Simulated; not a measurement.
# Cu3Pt: elastic constants

The task, for Cu3Pt: relax to small forces and stress and get the elastic tensor.

Program: an electronic-structure code. Level of theory: DFT PBE, scalar-relativistic, plane waves, PAW. These are calculated values, not measurements.

1 further run of the same task is left out (set aside as unsound or not needed).

**1. Starting point**

It takes space group Pm-3m (No. 221, cubic). Conventional cell: a = 3.727 Å, b = 3.727 Å, c = 3.727 Å, α = 90.00°, β = 90.00°, γ = 90.00°. Cu (site symmetry 4/mmm) has 8 Cu at 2.64 Å and 4 Pt at 2.64 Å as nearest neighbours. Pt (site symmetry m-3m) is surrounded by 12 Cu at 2.64 Å.

Coordinates:

```
CELL_PARAMETERS angstrom
3.72707 0.00000 0.00000
0.00000 3.72707 0.00000
0.00000 0.00000 3.72707
ATOMIC_POSITIONS crystal
Cu 0.00000 0.50000 0.50000
Cu 0.50000 0.00000 0.50000
Cu 0.50000 0.50000 0.00000
Pt 0.00000 0.00000 0.00000
```

This cell was relaxed beforehand with the same method: volume 12.94 Å³/atom, gap on the mesh none (metal).

**2. Tight relaxation for the response runs, with the smearing for a metal**

Response functions are second derivatives at a minimum, so forces and stress are first brought close to zero on the mesh and occupations that the response runs use.

File input.yaml:

```yaml
crystal:
  lattice:
    - [3.727073091, 0.0, 0.0]
    - [0.0, 3.727073091, 0.0]
    - [0.0, 0.0, 3.727073091]
  atoms:
    - { symbol: Cu, position: [0.0, 0.5, 0.5] }
    - { symbol: Cu, position: [0.5, 0.0, 0.5] }
    - { symbol: Cu, position: [0.5, 0.5, 0.0] }
    - { symbol: Pt, position: [0.0, 0.0, 0.0] }
basis:
  ecutwfc: 420
kpoints:
  mp_grid: { grid: [12, 12, 12] }
hamiltonian:
  xc: pbe
scf:
  occupations: { method: fermi_dirac, width: 0.15 }
output:
  forces: true
  stress: true
  eigenvalues: true
relax:
  adjacent_minimum: "off"
  f_tol: 0.001
  max_steps: 60
  cell: { stress_tol: 0.01 }
```

Started as:

```bash
$ dft run input.yaml --threads 1 --pin off --max-ram 2560MiB --backend cpu --events-out ev --progress --plain --runs-dir out
```

The program printed, cut to the lines that bear on the results:

```text
Warning: RAYON_NUM_THREADS=1 ignored (pool sized by the plan → 1); use --threads N
band count auto-derived: 46 (N_el = 75.0; filled up to band 38; 45 by the electrons, moments and atoms)
[...]
Pseudopotentials: kind: paw
Pseudopotential: Cu, paw, valence charge 19, recommended cutoff 420 eV (normal), Cu.paw
Pseudopotential: Pt, paw, valence charge 18, recommended cutoff 420 eV (normal), Pt.paw
Functional definition: PBE
[...]
Crystal: 4 atoms, lattice volume = 51.773 Å³
Basis set: ecut = 420 eV, 1021 PW (Γ), exchange–correlation on 50×50×50 points (8 copies of the dense FFT grid, shifted against one another)
Bands: 46, of which v1, the nominal top of the filled ones, is band 38 counted from 1 (37 counted from 0)
Symmetry: 48 space group operations
Space group: Pm-3m (ITA 221), of the structure as read, at distance tolerance 3.7e-5 Å
k-points: 84 of 1728
[...]
SCF iter   1: F=—  HF=-32399.144714 eV  |F-HF|=—  |Δ(HF+E_count)|=         —  Δρ=2.64e-3  dr2=1.94e-3  ethr=1.77e-3  ⟨swp⟩=5.3  Hψ=12492  notcnv=0  defer=56
[...]
relax step   1: F+E_penalty+E_count = -32399.14584629 eV  Δ(F+E_penalty+E_count) = +0.000e0 eV  max|allowed force component| = 6.929e-29 eV/Å  Δτ_max = 0.0000 Å  P = +0.107 GPa  Ω = 51.773 Å³  (7 SCF iters, dr2 threshold 1.00e-7 eV, accepted)
[...]
SCF converged after 9 iterations
Free energy (F): -32399.145856 eV
[...]
E sigma→0 (E₀):  -32399.080544 eV
Entropy (-TS):   -0.130625 eV (-32.656 meV/atom)
Fermi energy:    17.840860 eV
[...]
--- Forces (eV/Å), atoms counted from 1 ---
  atom   1  Cu     0.00000000    -0.00000000    -0.00000000
  atom   2  Cu    -0.00000000    -0.00000000    -0.00000000
  atom   3  Cu     0.00000000     0.00000000     0.00000000
  atom   4  Pt    -0.00000000    -0.00000000    -0.00000000
[...]
--- Stress (GPa, compression-positive) ---
       -0.000536      -0.000000       0.000000
       -0.000000      -0.000536      -0.000000
        0.000000      -0.000000      -0.000536
  P = ⅓ Tr σ = -0.0005 GPa (-0.005 kbar)
--- Band table (eV; the first three rows and the last of 84) ---
[...]
--- Relaxed structure (3 steps of the walk, 3 accepted, 1 SCFs on fresh bases) ---
  F+E_penalty+E_count = -32399.14585621 eV   max|allowed force component| = 2.952e-29 eV/Å   (the final SCF, on the basis selected at the relaxed cell)
  cell:  # Å, volume = 51.8060 Å³
    - [3.727862946395434, -4.012354050806741e-35, 3.209883240645393e-35]
    - [-7.222237291452134e-35, 3.727862946395434, -8.024708101613482e-36]
    - [0.0, -8.024708101613482e-36, 3.727862946395434]
  atoms:
    - { symbol: Cu, position: [-5.782212824187183e-39, 0.5, 0.5] }
    - { symbol: Cu, position: [0.5, -1.1367304731719262e-38, 0.5] }
    - { symbol: Cu, position: [0.5, 0.5, 1.2615737045585794e-38] }
    - { symbol: Pt, position: [2.785975259154383e-38, -8.541905148240146e-40, -1.2615737055376833e-38] }
```

It took 25 s on 1 thread of Intel Xeon 6975P-C (Granite Rapids), shared host; peak memory 0.47 GiB.

Relaxation path:

```csv
step,E - E(step 1) (eV/cell),largest force component (eV/Å),pressure (GPa),volume (Å³)
1,0.0000,0.0000,0.11,51.77
2,0.0000,0.0000,0.01,51.80
3,0.0000,0.0000,0.00,51.81
4,0.0000,0.0000,0.00,51.81
```

Step 1 is the start. Step 4 repeats the geometry before it on a plane-wave basis chosen anew for that cell, so its energy need not be comparable with the rows above.

|  | before | after | change |
| --- | --- | --- | --- |
| a (Å) | 3.727 | 3.728 | 0.0 % |
| b (Å) | 3.727 | 3.728 | 0.0 % |
| c (Å) | 3.727 | 3.728 | 0.0 % |
| volume (Å³/atom) | 12.94 | 12.95 | +0.1 % |
| shortest distance (Å) | 2.635 | 2.636 | 0.0 % |
| space group (0.01 Å) | Pm-3m | Pm-3m | same |

Forces and stress were held to the start's 48 operations: a distortion of lower symmetry was not tested.

**3. Strained cells: the elastic tensor**

Changes to input.yaml since step 2:

```diff
@@ -2,5 +2,5 @@
   lattice:
-    - [3.727073091, 0.0, 0.0]
-    - [0.0, 3.727073091, 0.0]
-    - [0.0, 0.0, 3.727073091]
+    - [3.7278629464, 0.0, 0.0]
+    - [0.0, 3.7278629464, 0.0]
+    - [0.0, 0.0, 3.7278629464]
   atoms:
@@ -22,6 +22,5 @@
   eigenvalues: true
-relax:
-  adjacent_minimum: "off"
-  f_tol: 0.001
-  max_steps: 60
-  cell: { stress_tol: 0.01 }
+elastic:
+  mode: relaxed_ion
+  amplitude: 0.005
+  stencil: two_point
```

Started as:

```bash
$ dft run input.yaml --threads 1 --pin off --max-ram 2560MiB --backend cpu --events-out ev --progress --plain --runs-dir out
```

The program printed, cut to the lines that bear on the results:

```text
Warning: RAYON_NUM_THREADS=1 ignored (pool sized by the plan → 1); use --threads N
band count auto-derived: 47 (N_el = 75.0; filled up to band 38; 45 by the electrons, moments and atoms)
[...]
Pseudopotentials: kind: paw
Pseudopotential: Cu, paw, valence charge 19, recommended cutoff 420 eV (normal), Cu.paw
Pseudopotential: Pt, paw, valence charge 18, recommended cutoff 420 eV (normal), Pt.paw
Functional definition: PBE
[...]
Crystal: 4 atoms, lattice volume = 51.806 Å³
Basis set: ecut = 420 eV, 1021 PW (Γ), exchange–correlation on 54×54×54 points (8 copies of the dense FFT grid, shifted against one another)
Bands: 47, of which v1, the nominal top of the filled ones, is band 38 counted from 1 (37 counted from 0)
Symmetry: 48 space group operations
Space group: Pm-3m (ITA 221), of the structure as read, at distance tolerance 3.7e-5 Å
k-points: 84 of 1728
[...]
  moduli (Voigt/Reuss/Hill, GPa): K = 168.46/168.46/168.46   G = 64.80/52.35/58.57   E = 157.46   ν = 0.344
  mechanically stable: yes (min eigenvalue of sym C = 65.97 GPa)
  strain η (Voigt 11):  stress-route row diagonal C_11 = 212.44 GPa, energy-path curvature d²(F+E_count+ΔE)/dδ²/Ω₀ = 212.16 GPa
         δ    σ_11 (GPa)             F (eV)   n_scf  n_hpsi   n_pw
    -5.000e-3      -1.0755      -32399.1449950      12  193418   1024   relax 0 steps, max|allowed force component| 1.59e-29 eV/Å
     5.000e-3       1.0489      -32399.1450090       9  149266   1064   relax 0 steps, max|allowed force component| 1.12e-28 eV/Å
  strain η (Voigt 23):  stress-route row diagonal C_44 = 86.00 GPa, energy-path curvature d²(F+E_count+ΔE)/dδ²/Ω₀ = 85.69 GPa
         δ    σ_23 (GPa)             F (eV)   n_scf  n_hpsi   n_pw
    -5.000e-3      -0.4300      -32399.1455114       9  238690   1024   relax 0 steps, max|allowed force component| 9.47e-30 eV/Å
     5.000e-3       0.4300      -32399.1455114       8  203385   1024   relax 0 steps, max|allowed force component| 9.47e-30 eV/Å
```

It took 76 s on 1 thread of Intel Xeon 6975P-C (Granite Rapids), shared host; peak memory 0.83 GiB.

What follows for a polycrystal (Hill averages; density 12.364 g/cm³):

| quantity | value |
| --- | --- |
| bulk modulus B | 168.5 GPa |
| shear modulus G | 58.6 GPa |
| B/G | 2.88 |
| universal anisotropy index | 1.19 |
| sound speeds v_l, v_t | 4466, 2177 m/s |
| Debye temperature Θ | 310 K |

Young's modulus by Cartesian direction:

| direction | E (GPa) |
| --- | --- |
| (1, 0, 0) | 93 |
| (0, 1, 0) | 93 |
| (0, 0, 1) | 93 |
| (1, 1, 0) | 164 |
| (1, 0, 1) | 164 |
| (0, 1, 1) | 164 |
| (1, 1, 1) | 220 |

**4. Summary of results**

```
                    quantity             value
 C11, C12, C44 (relaxed-ion)  212, 146, 86 GPa
B, G, E (Hill) (relaxed-ion)  168, 59, 157 GPa
 Poisson ratio (relaxed-ion)              0.34
           Debye temperature             310 K
```

What this shows: The tensor is positive definite (least eigenvalue 66 GPa), so the crystal resists every homogeneous strain. By Pugh's rule of thumb B/G = 2.88 (over 1.75) points to a ductile solid; Young's modulus ranges from about 93 to 220 GPa with direction. The runs treat Pt without spin-orbit coupling. In a metal such response values depend on mesh and smearing, which were not converged here.
